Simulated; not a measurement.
BN under changes of volume

One of the cells (5.959 Å³/atom); the others are scaled copies at fixed shape and fractional positions:

```xyz
2
Lattice="0.0000 1.8130 1.8130 1.8130 0.0000 1.8130 1.8130 1.8130 0.0000" Properties=species:S:1:pos:R:3 pbc="T T T"
N     0.9065    0.9065    0.9065
B     0.0000    0.0000    0.0000
```

The cell is a database's computed one.

* Program: an electronic-structure code
* Functional: r2SCAN
* Potentials or basis: all-electron LAPW, scalar-relativistic
* Cutoff: 446 eV (chosen from the basis error)
* Basis error allowed: 0.001 eV/atom
* k mesh: 13 × 13 × 13
* Occupations: fermi-dirac, width 0.05 eV
* Spin: no spin polarisation

```tsv
volume (Å³/atom)	energy over the lowest point (meV/atom)	pressure (GPa)	gap on the mesh (eV)
5.602	16.96	20.7	5.14
5.721	?	?	?
5.840	0.00	2.7	5.08
5.959	0.96	-5.1	5.05
6.078	7.46	-12.2	5.03
6.198	18.98	-18.7	5.00
6.317	35.11	-24.6	4.97
```

Q: What does the run at 5.721 Å³/atom give?

A: Energy over the lowest point 5.14 meV/atom; pressure 11.3 GPa; gap on the mesh 5.11 eV.

Worked out: A Birch-Murnaghan fit of order 3 (a polynomial in V^(-2/3)) to the other rows has its minimum at 5.88 Å³/atom with B0 = V·E''(V) = 391 GPa and B' = 3.7. It gives 5.14 meV/atom at 5.721 Å³/atom, against the run's 5.14, and -dE/dV = 11.3 GPa, against 11.3. A straight line through the other rows of the gap, of slope -1.39 eV per unit of ln V, gives 5.11 eV, against the run's 5.11.

Energies are extrapolated to zero smearing.

Caveats: an odd mesh through Γ misses points on the zone boundary, where band edges often lie.

Run times: 7 timed runs behind this (r2SCAN single point; inputs of 2 atoms) needed 19 to 23 s of wall time each (median 20 s), on one thread of Intel Xeon at 2.5 GHz (Skylake/Cascade Lake). Launch command: `dft run input.yaml --threads 1 --pin off --max-ram 3072MiB --backend cpu --events-out ev --progress --plain --runs-dir out`. The hosts were shared, so the times are rough. The program was a development build.
